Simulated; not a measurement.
## Energy, volume and coordination in In₂Au

Computed with an electronic-structure code, DFT PBE, scalar-relativistic, plane waves, PAW. All cells share a 420 eV cutoff and Γ-centred k meshes spaced at most about 0.3 Å⁻¹ (about 0.25 or finer for metals, 2π included). No spin polarisation.

These are static total energies at zero pressure. Rows are sorted by volume; energies count from the lowest form computed. Coordination counts all near atoms (those within 1.25 times the shortest distance at each site; a plus sign parts nearer from farther groups; a slash parts the counts of unlike sites).

```tsv
row	form	source	atoms	coordination	V (Å³/atom)	gap on mesh (eV)	ΔE (meV/atom)
1	cadmium iodide type, P-3m1	invented	3	In 3+3, Au 6	24.4	0	?
2	fluorite type, Fm-3m	COD	3	In 4+6, Au 8	25.0	0	0
3	P4/mmm	invented	3	In 8, Au 8	26.0	0	162
4	F-43m	invented	3	In 8/4+6, Au 4+6	26.1	0	255
5	P4/mmm	invented	3	In 2+2, Au 4+2	31.2	0	356
```

The cell of row 1:

```cif
data_structure
_symmetry_space_group_name_H-M 'P 1'
_symmetry_Int_Tables_number 1
_cell_length_a 3.6326
_cell_length_b 3.6326
_cell_length_c 6.3995
_cell_angle_alpha 90.000
_cell_angle_beta 90.000
_cell_angle_gamma 120.000
_cell_volume 73.13
loop_
_atom_site_label
_atom_site_type_symbol
_atom_site_fract_x
_atom_site_fract_y
_atom_site_fract_z
_atom_site_occupancy
In1 In 0.33333 0.66667 0.30558 1
In2 In 0.66667 0.33333 0.69442 1
Au1 Au 0.00000 0.00000 0.00000 1
```

Task: Estimate the missing energy, and say where the row ranks.

Result: 117 meV/atom, which puts it above row 2 and below row 3. Counting all near atoms, row 1 has In 3+3, Au 6 and the lowest form (row 2) has In 4+6, Au 8.

The lowest form is a structure that the Crystallography Open Database (COD) lists.

These runs have no spin–orbit coupling, which can matter for Au. Cells relaxed within their symmetry can be saddle points. Some structure types and database cells were kept out of the candidates from the start, so a known form may be missing.
